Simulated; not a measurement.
Sr2CuO3:

```
Sr Cu O
1.0
    -1.74250    1.95600    6.34400
     1.74250   -1.95600    6.34400
     1.74250    1.95600   -6.34400
Sr Cu O
2 1 3
Direct
  0.85240 0.35240 0.50000
  0.14760 0.64760 0.50000
  0.50000 0.00000 0.50000
  0.00000 0.00000 0.00000
  0.65400 0.15400 0.50000
  0.34600 0.84600 0.50000
```

Base run:

| Quantity | Value |
| --- | --- |
| Program | unnamed code |
| Functional | PBEsol |
| Potentials or basis | built-in PAW |
| Cutoff | 420 eV (not typed: the program's choice for these potentials) |
| k mesh | 10 × 10 × 10 |
| Occupations | fermi-dirac, width 0.05 eV |
| Spin | no spin polarisation |
| Hubbard terms | Cu d U = 5 eV |

Its results: band gap on the k mesh none (metal or under the smearing width); pressure -1.3 GPa; largest force 0.232 eV/Å.

Question: The run is repeated on the same cell with these changes: hubbard terms from Cu d U = 5 eV to Cu d U = 2 eV. What comes out?

Answer: Band gap on the k mesh none (metal or under the smearing width); pressure -1.8 GPa; largest force 0.180 eV/Å.

Caveats: an odd number of electrons without spin polarisation forces a metal; a magnetic or distorted state may lie lower; the run has no spin polarisation; U without spin polarisation on a metal has little footing; the PAW data sets come from PBE, with cores solved anew for the run's functional, which leaves a small shift of forces and pressure.

Cost: of two timed runs behind this (inputs of 6 atoms), the shorter took 67 s of wall time and the longer 68 s, on 2 threads of Arm Neoverse V2. Launch command: `dft run input.yaml --threads 2 --pin off --max-ram 5632MiB --backend cpu --events-out ev --progress --plain --runs-dir out`. The hosts were shared, and the program was a development build.
